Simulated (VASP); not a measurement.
# MnH2O2 (Pyrochroite) (P-3m1) in VASP: further runs

One crystal, MnH2O2 (Pyrochroite), is run at these levels: PBEsol, PBEsol+D4+U, LDA+U, optB88-vdW; tasks: hyperfine couplings, optical spectrum, Berry-phase polarisation.

All numbers are computed with VASP 6.6.1; they aren't measurements. Logs are shortened: lines on timing, memory, paths and dates and some standing lists are left out, and cuts for length are marked.

### 1 The structure

Symmetry: P-3m1, No. 164, trigonal system. The conventional cell has a = 3.250 Å, b = 3.250 Å, c = 4.480 Å, α = 90.00°, β = 90.00°, γ = 120.00°. Around Mn (site symmetry -3m) lie 6 O at 2.13 Å. O (site symmetry 3m) has 1 H at 0.99 Å as nearest neighbours. H (site symmetry 3m) is surrounded by 1 O at 0.99 Å.

### 2 Hyperfine couplings, PBEsol, collinear spin, ferromagnetic start

INCAR reads:

```
SYSTEM = MnH2O2
ALGO = Normal
EDIFF = 1E-6
ENCUT = 520
GGA = PS
ISIF = 2
ISMEAR = -5
ISPIN = 2
LASPH = .TRUE.
LCHARG = .FALSE.
LHYPERFINE = .TRUE.
LMAXMIX = 4
LORBIT = 11
LREAL = .FALSE.
LWAVE = .FALSE.
MAGMOM = 4 0 0 0 0
NELM = 120
PREC = Accurate
SIGMA = 0.005
```

KPOINTS reads:

```
k-points
0
G
  9 9 6
  0 0 0
```

POSCAR reads:

```
MnH2O2
3.25
    1.000000000000      0.000000000000      0.000000000000
   -0.500000000000      0.866025403785      0.000000000000
    0.000000000000      0.000000000000      1.378461538462
Mn O H
1 2 2
Direct
    0.0000000000      0.0000000000      0.0000000000
    0.6666666667      0.3333333333      0.7740000000
    0.3333333333      0.6666666667      0.2260000000
    0.6666666667      0.3333333333      0.5540000000
    0.3333333333      0.6666666667      0.4460000000
```

Potentials or basis: VASP PAW PBE potentials, release 64 (Mn_pv, O, H).

Run with:

```sh
cat potpaw_PBE.64/Mn_pv/POTCAR potpaw_PBE.64/O/POTCAR potpaw_PBE.64/H/POTCAR > POTCAR
mpirun -np 1 vasp_std > vasp.out
```

OUTCAR:

```text
SYSTEM = MnH2O2
   EDIFF = 1E-6
   ENCUT = 520
   GGA = PS
   ISIF = 2
   ISMEAR = -5
   ISPIN = 2
   LASPH = .TRUE.
   LORBIT = 11
   LREAL = .FALSE.
   NELM = 120
   PREC = Accurate

 ion  position               nearest neighbor table
   1  0.000  0.000  0.000-   2 2.13   3 2.13   2 2.13   3 2.13   2 2.13   3 2.13
   2  0.667  0.333  0.774-   4 0.99   1 2.13   1 2.13   1 2.13
   3  0.333  0.667  0.226-   5 0.99   1 2.13   1 2.13   1 2.13
   4  0.667  0.333  0.554-   2 0.99
   5  0.333  0.667  0.446-   3 0.99

  LATTYP: Found a hexagonal cell.
 ALAT       =     3.2500000000
 C/A-ratio  =     1.3784615385

  Lattice vectors:

 A1 = (   3.2500000000,   0.0000000000,   0.0000000000)
 A2 = (  -1.6250000000,   2.8145825623,   0.0000000000)
 A3 = (   0.0000000000,   0.0000000000,   4.4800000000)

Analysis of symmetry for initial positions (statically):
=====================================================================
 Subroutine PRICEL returns:
 Original cell was already a primitive cell.

 Routine SETGRP: Setting up the symmetry group for a
 hexagonal supercell.

 Subroutine GETGRP returns: Found 12 space group operations
 (whereof 12 operations were pure point group operations)
 out of a pool of 24 trial point group operations.

The static configuration has the point symmetry D_3d.

Analysis of symmetry for dynamics (positions and initial velocities):
=====================================================================
 Subroutine PRICEL returns:
 Original cell was already a primitive cell.

 Routine SETGRP: Setting up the symmetry group for a
 hexagonal supercell.

 Subroutine GETGRP returns: Found 12 space group operations
 (whereof 12 operations were pure point group operations)
 out of a pool of 24 trial point group operations.

The dynamic configuration has the point symmetry D_3d.

Analysis of structural, dynamic, and magnetic symmetry:
[... 1236 lines left out ...]

 [... further k-points ...]

------------------------ aborting loop because EDIFF is reached ----------------------------------------

  FORCE on cell =-STRESS in cart. coord.  units (eV):
  Direction    XX          YY          ZZ          XY          YZ          ZX
  --------------------------------------------------------------------------------------
  -------------------------------------------------------------------------------------
  Total        1.8647030      1.8647030      1.2813426      0.0000000     -0.0000000      0.0000000
  in kB       72.9029124     72.9029124     50.0957037      0.0000000     -0.0000000      0.0000000
  external PRESSURE =      65.3005095 kB  Pullay stress =       0.0000000 kB

 VOLUME and BASIS-vectors are now :
 -----------------------------------------------------------------------------
  energy-cutoff  :      520.00
  volume of cell :       40.98
      direct lattice vectors                 reciprocal lattice vectors
     3.250000000  0.000000000  0.000000000     0.307692308  0.177646237  0.000000000
    -1.625000000  2.814582562  0.000000000     0.000000000  0.355292473  0.000000000
     0.000000000  0.000000000  4.480000000     0.000000000  0.000000000  0.223214286

 POSITION                                       TOTAL-FORCE (eV/Angst)
 -----------------------------------------------------------------------------------
      0.00000      0.00000      0.00000        -0.000000      0.000000      0.000000
      1.62500      0.93819      3.46752         0.000000      0.000000     -0.822163
     -0.00000      1.87639      1.01248         0.000000     -0.000000      0.822163
      1.62500      0.93819      2.48192         0.000000      0.000000      0.117744
     -0.00000      1.87639      1.99808        -0.000000      0.000000     -0.117744
 -----------------------------------------------------------------------------------
    total drift:                               -0.000000      0.000000      0.000000

  FREE ENERGIE OF THE ION-ELECTRON SYSTEM (eV)
  ---------------------------------------------------
  free  energy   TOTEN  =       -32.1027966697 eV

  energy  without entropy=      -32.1027966697  energy(sigma->0) =      -32.10279667

 Fermi contact (isotropic) hyperfine coupling parameter (MHz)
 -------------------------------------------------------------
  ion      A_pw      A_1PS     A_1AE     A_1c      A_tot
 -------------------------------------------------------------
   1      23.407    23.404    10.383   -21.869    10.386
   2       0.683     0.682     6.460    -0.412     6.460
   3       0.683     0.682     6.460    -0.412     6.460
   4       0.081     0.082     0.135     0.000     0.134
   5       0.081     0.082     0.135     0.000     0.134
 -------------------------------------------------------------

 Dipolar hyperfine coupling parameters (MHz)
 ---------------------------------------------------------------------
  ion      A_xx      A_yy      A_zz      A_xy      A_xz      A_yz
 ---------------------------------------------------------------------
   1       0.200     0.200    -0.401    -0.000    -0.000    -0.000
   2       0.280     0.280    -0.560     0.000     0.000     0.000
   3       0.280     0.280    -0.560     0.000     0.000     0.000
   4      -0.145    -0.145     0.291    -0.000    -0.000    -0.000
   5      -0.145    -0.145     0.291    -0.000    -0.000    -0.000
 ---------------------------------------------------------------------

 Total hyperfine coupling parameters after diagonalization (MHz)
 (convention: |A_zz| > |A_xx| > |A_yy|)
 ----------------------------------------------------------------------
  ion      A_xx      A_yy      A_zz     asymmetry (A_yy - A_xx)/ A_zz
 ----------------------------------------------------------------------
   1      10.586     9.986    10.586      -0.057
   2       6.740     5.901     6.740      -0.125
   3       6.740     5.901     6.740      -0.125
   4      -0.012    -0.012     0.425       0.000
   5      -0.012    -0.012     0.425       0.000
 ---------------------------------------------------------------------

 total charge

# of ion       s       p       d       tot
------------------------------------------
    1        0.215   6.209   4.975  11.399
    2        1.555   3.552   0.000   5.107
    3        1.555   3.552   0.000   5.107
    4        0.598   0.119   0.000   0.717
    5        0.598   0.119   0.000   0.717
--------------------------------------------------
tot          4.520  13.552   4.975  23.047

 magnetization (x)

# of ion       s       p       d       tot
------------------------------------------
    1        0.026   0.027   4.417   4.470
    2        0.018   0.079   0.000   0.097
    3        0.018   0.079   0.000   0.097
    4        0.007   0.003   0.000   0.010
    5        0.007   0.003   0.000   0.010
--------------------------------------------------
tot          0.076   0.192   4.417   4.685
```

OSZICAR:

```text
N       E                     dE             d eps       ncg     rms          rms(c)
DAV:   1     0.258657753129E+03    0.25866E+03   -0.15459E+04  4728   0.153E+03
DAV:   2    -0.157576764090E+02   -0.27442E+03   -0.26295E+03  5228   0.418E+02
DAV:   3    -0.352391799712E+02   -0.19482E+02   -0.19262E+02  5270   0.121E+02
DAV:   4    -0.355396489726E+02   -0.30047E+00   -0.29905E+00  5200   0.162E+01
DAV:   5    -0.355434589742E+02   -0.38100E-02   -0.38075E-02  5250   0.192E+00    0.175E+01
DAV:   6    -0.323384087835E+02    0.32051E+01   -0.23107E+01  5671   0.465E+01    0.163E+01
DAV:   7    -0.321365387974E+02    0.20187E+00   -0.18381E+00  4956   0.186E+01    0.102E+01
DAV:   8    -0.321199739354E+02    0.16565E-01   -0.24731E-01  5386   0.472E+00    0.534E+00
DAV:   9    -0.321005935069E+02    0.19380E-01   -0.35893E-02  5138   0.200E+00    0.733E-01
DAV:  10    -0.321022741939E+02   -0.16807E-02   -0.14705E-02  5142   0.119E+00    0.251E-01
DAV:  11    -0.321026658242E+02   -0.39163E-03   -0.64616E-04  5081   0.250E-01    0.852E-02
DAV:  12    -0.321027686211E+02   -0.10280E-03   -0.10659E-04  4990   0.103E-01    0.402E-02
DAV:  13    -0.321027958248E+02   -0.27204E-04   -0.27263E-05  5045   0.429E-02    0.211E-02
DAV:  14    -0.321027966697E+02   -0.84495E-06   -0.36540E-06  4938   0.162E-02
   1 F= -.32102797E+02 E0= -.32102797E+02  d E =0.000000E+00  mag=     5.0000
```

Run time: 48 s. Hardware: 1 thread of Intel Xeon 6975P-C (Granite Rapids), shared host; peak memory 0.22 GiB.

Results:

| Item | Value |
| --- | --- |
| Free energy | -32.1028 eV |
| Pressure | 6.5 GPa |
| Largest force | 0.822 eV/Å |
| Band gap on the k mesh | 0.12 eV, indirect (least direct gap 0.30 eV) |
| Net moment | 5.00 μB per cell |
| Site moments | Mn +4.47; O +0.10; H +0.01 μB |
| Valence electrons inside the program's atomic spheres | Mn 11.40; O 5.11; H 0.72 |

Forces on the atoms (eV/Å):
```
Mn   0.000  0.000  0.000
O    0.000  0.000 -0.822
O    0.000  0.000  0.822
H    0.000  0.000  0.118
H    0.000  0.000 -0.118
```

Stress tensor (GPa, compression positive):
```
7.29 0.00 0.00
0.00 7.29 0.00
0.00 0.00 5.01
```

Levels at points of the mesh, in eV from the valence-band top:
Spin up:
```
           k point  band 13  band 14  band 15  band 16  band 17  band 18  band 19
(0.00, 0.00, 0.00)    -2.59    -2.45    -0.18    -0.18     0.12     3.69     8.99
(0.00, 0.00, 0.50)    -2.62    -2.52     0.00     0.00     2.06     4.16     8.27
```
Spin down:
| k point | band 8 | band 9 | band 10 | band 11 | band 12 | band 13 | band 14 | band 15 |
| --- | --- | --- | --- | --- | --- | --- | --- | --- |
| (0.00, 0.00, 0.00) | -5.37 | -5.37 | -3.76 | -3.76 | 0.62 | 1.65 | 1.65 | 1.88 |
| (0.00, 0.00, 0.50) | -5.21 | -5.21 | -3.99 | -3.99 | 1.46 | 1.59 | 1.59 | 2.60 |

Hyperfine coupling, principal values (MHz):
| atom | values |
| --- | --- |
| 1 Mn | 10.6, 10.0, 10.6 |
| 2 O | 6.7, 5.9, 6.7 |
| 3 O | 6.7, 5.9, 6.7 |
| 4 H | 0.0, 0.0, 0.4 |
| 5 H | 0.0, 0.0, 0.4 |

Caveat: the PAW data sets were made with another functional, which shifts forces and pressure a little; an odd mesh through Γ misses points on the zone boundary, where band edges often lie; a cell with one magnetic atom can't hold antiferromagnetic order, which such compounds often take.

(Part 1 of 3 ends here.)
